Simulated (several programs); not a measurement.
**Many methods on one cell: Zn2SeS (P-4m2)**

Zn2SeS (P-4m2) from a database structure, relaxed with r2SCAN in the unnamed code, was computed with several methods. Space group P-4m2 (No. 115), tetragonal; a = 3.909 Å, c = 5.523 Å in the conventional setting, 21.10 Å³ an atom. Zn is surrounded by 2 S at 2.35 Å and 2 Se at 2.43 Å; Se is surrounded by 4 Zn at 2.43 Å; S is surrounded by 4 Zn at 2.35 Å. No spin polarisation and no zero-point or thermal motion.

```cif
data_structure
_symmetry_space_group_name_H-M 'P-4m2'
_symmetry_Int_Tables_number 115
_cell_length_a 3.9091
_cell_length_b 3.9091
_cell_length_c 5.5226
_cell_angle_alpha 90.000
_cell_angle_beta 90.000
_cell_angle_gamma 90.000
_cell_volume 84.39
loop_
_atom_site_label
_atom_site_type_symbol
_atom_site_symmetry_multiplicity
_atom_site_Wyckoff_symbol
_atom_site_fract_x
_atom_site_fract_y
_atom_site_fract_z
_atom_site_occupancy
Zn1 Zn 2 g 0.50000 0.00000 0.76291 1
Se1 Se 1 d 0.00000 0.00000 0.50000 1
S1 S 1 b 0.50000 0.50000 0.00000 1
```

Gaps and times are for a single point on this cell; volume and bulk modulus come from each method's own relaxation or energy curve at fixed shape, which is too stiff where a cell has free coordinates or axes. Times are rough, from shared hosts (Arm Neoverse N1; Arm Neoverse V1; Intel Xeon Platinum 8488C), and each method has its own mesh and cell size. A dagger marks a closed or tiny gap in a crystal that DFT finds insulating: a failure of the method or a wrong SCF state. A double dagger marks a value from a curve with shape and coordinates held. PM6 (MOPAC), PM7 (MOPAC), GFN1-xTB (tblite), GFN2-xTB (tblite) treat a cluster of cells at its zone centre, which samples few k points: where these miss a band edge, the gap comes out too large for that reason alone. Gaps from k meshes are read at a limited set of points (mesh, symmetry points, PBE's band edges), so each method's own least gap may be somewhat smaller. Force fields have no electrons; where one was fitted to this phase, its volume and modulus reflect the fit. xTB and the PM methods were fitted mostly to molecules, and can miss a solid's gap by electronvolts. Minimal bases can be far off for gaps. Times of the plane-wave ladder aren't listed, since it ran on unlike processors and cards. GLLB-SC's gap includes the derivative discontinuity. G0W0 is at finite bands, cutoff and mesh. d marks a direct gap, i an indirect one (no mark: not told apart), a dash a value that wasn't computed or didn't pass its checks.

| method | kind | gap (eV) | own volume (Å³/atom) | bulk modulus (GPa) | atoms computed | processor time |
| --- | --- | --- | --- | --- | --- | --- |
| PBEsol | semilocal | – | 20.74 | – | 4 | – |
| CdTeZnSeHgS0.sw (LAMMPS) | force field | – | 21.48 | 85‡ | 4 | – |
| light PBE (260 eV and a coarse mesh) | light plane-wave | 1.60 d | – | – | 4 | 1.5 s |
| GFN1-xTB (tblite) | tight binding | 0.00† | – | – | cluster | – |
| GFN2-xTB (tblite) | tight binding | 2.56 | 22.92‡ | 40‡ | cluster | – |
| PBE/SZV (CP2K) | small basis | 1.94 d | 21.96‡ | 79‡ | 4 | – |
| PM7 (MOPAC) | semi-empirical | 2.34 | – | – | cluster | – |
| PBE | semilocal | 1.62 d | 21.80 | 63‡ | 4 | – |
| PBE/single zeta (GPAW) | small basis | 1.54 d | – | – | 4 | – |
| PBE/DZVP (CP2K) | small basis | 1.61 d | 21.97‡ | 66‡ | 4 | – |
| LDA | semilocal | 1.37 d | 20.03 | – | 4 | – |
| PM6 (MOPAC) | semi-empirical | 2.56 | – | – | cluster | – |
| GLLB-SC (GPAW) | model potential | 2.82 | – | – | 4 | – |
| r2SCAN | semilocal | 2.17 d | 21.10 | 72‡ | 4 | – |
| LC-ωPBE | hybrid | 7.52 d | – | – | 4 | – |
| PBE+SOC | semilocal | 1.53 d | – | – | 4 | – |
| DDH-PBE0 | hybrid | 2.70 d | – | – | 4 | – |
| r2SCANh | hybrid | 2.80 d | – | – | 4 | – |
| PBE0 | hybrid | 3.43 d | – | – | 4 | – |
| HSE06 | hybrid | 2.77 d | 21.54 | – | 4 | – |
| G0W0@LDA (140 eV screening cutoff) | many-body | 2.54 | – | – | 4 | – |
| G0W0@HSE06 (140 eV screening cutoff) | many-body | 3.27 | – | – | 4 | – |
| HSE06+SOC | hybrid | 2.67 d | – | – | 4 | – |
| G0W0@r2SCAN (210 eV screening cutoff) | many-body | 2.97 | – | – | 4 | – |
| G0W0@PBE (220 eV screening cutoff) | many-body | 2.73 | – | – | 4 | – |

Against HSE06 (2.77 eV) and with closed or daggered gaps left aside, the nearest gap at the points sampled is that of r2SCANh (+0.03 eV) and the farthest that of LC-ωPBE (+4.75 eV). HSE06 is only a yardstick of convenience, and nearness to it can be luck.

Volumes against r2SCAN's: PBEsol -1.7 %, CdTeZnSeHgS0.sw (LAMMPS) +1.8 %, PBE +3.3 %, LDA -5.0 %, HSE06 +2.1 %.

Only the rows marked +SOC include spin-orbit coupling.
